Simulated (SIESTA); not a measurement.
# NiS under changes of volume

One of the cells (13.834 Å³/atom); the others are scaled copies at fixed shape and fractional positions:

```
Ni S
1.0
     3.44768    0.00000    0.00000
    -1.72384    2.98578    0.00000
     0.00000    0.00000    5.37537
Ni S
2 2
Direct
  0.00000 0.00000 0.50000
  0.00000 0.00000 0.00000
  0.66667 0.33333 0.75000
  0.33333 0.66667 0.25000
```

```yaml
Program: SIESTA 5.4.2
Functional: PBEsol
Potentials_or_basis: PseudoDojo 0.4 standard (PBEsol files)
Basis: DZP (energy shift 0.003 Ry; two zetas on semicore shells)
Grid_cutoff: 800 Ry
Energy_shift: 0.003 Ry
k_mesh: 9 × 9 × 5
Occupations: fermi-dirac, width 0.05 eV
Spin: collinear spin, ferromagnetic start
Starting_moments: "[1.0, 1.0, 0.0, 0.0] μB"
```

```tsv
volume (Å³/atom)	energy over the lowest point (meV/atom)	pressure (GPa)
12.749	0.00	0.6
13.020	2.01	-2.8
13.291	?	?
13.834	37.60	-10.7
14.105	57.58	-12.8
14.376	81.00	-14.7
```

**Question.** What does the run at 13.291 Å³/atom give?

**Answer.** Energy over the lowest point 9.35 meV/atom; pressure -5.7 GPa.

Worked out: A Birch-Murnaghan fit of order 3 (a polynomial in V^(-2/3)) to the other rows has its minimum at 12.79 Å³/atom with B0 = V·E''(V) = 161 GPa and B' = 4.2 at fixed shape and positions, which overstates the stiffness. It gives 9.30 meV/atom at 13.291 Å³/atom, against the run's 9.35, and -dE/dV = -5.8 GPa, against -5.7.

Energies are extrapolated to zero smearing.

Caveats: short orbitals over semicore shells can move pressures by several GPa; the basis of atomic orbitals isn't converged, which shifts pressures, moduli and gaps.

Cost: 6 timed runs behind this (PBEsol single point; inputs of 4 atoms) needed 3.2 to 4.7 min of wall time each (median 3.6 min), on one thread of AMD EPYC 7R43 (Zen 3). Launch command of the longest: `siesta < NiS.fdf > NiS.out 2>&1`. The hosts were shared with other jobs.
